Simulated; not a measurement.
**ZrZnF6: vacancy migration on the F sublattice**

These are results of DFT PBE, scalar-relativistic, plane waves, PAW, not measurements. Settings: plane waves to 420 eV, k-mesh 4×4×2 (Γ-centred), Gaussian smearing 0.05 eV. No spin polarisation.

The perfect supercell:

```
Zr Zn F
1.0
     0.00000   -4.07547    4.07547
     0.00000    4.07547    4.07547
    -8.15093    0.00000    0.00000
Zr Zn F
2 2 12
Direct
  0.50000 0.50000 0.50000
  0.00000 0.00000 0.00000
  0.00000 0.00000 0.50000
  0.50000 0.50000 0.00000
  0.00000 0.00000 0.75172
  0.50000 0.50000 0.25172
  0.00000 0.00000 0.24828
  0.50000 0.50000 0.74828
  0.25172 0.74828 0.50000
  0.75172 0.24828 0.00000
  0.74828 0.25172 0.50000
  0.24828 0.75172 0.00000
  0.74828 0.74828 0.50000
  0.24828 0.24828 0.00000
  0.25172 0.25172 0.50000
  0.75172 0.75172 0.00000
```

Atom 5 (F) is removed, leaving a vacancy of charge +1 (uniform background), and atom 12 jumps 2.86 Å into it. The vacancy and the half-way point are each relaxed at fixed cell, keeping their symmetry. The supercell is small.

Problem. How high does the half-way point lie?

Solution. Symmetry doesn't hold the atom half-way in this supercell: it slides off along the path as the atoms relax, so this start gives no barrier.

Cost: 2 runs of about 8.7 core-minutes in all, on Arm Neoverse V1 (shared hosts).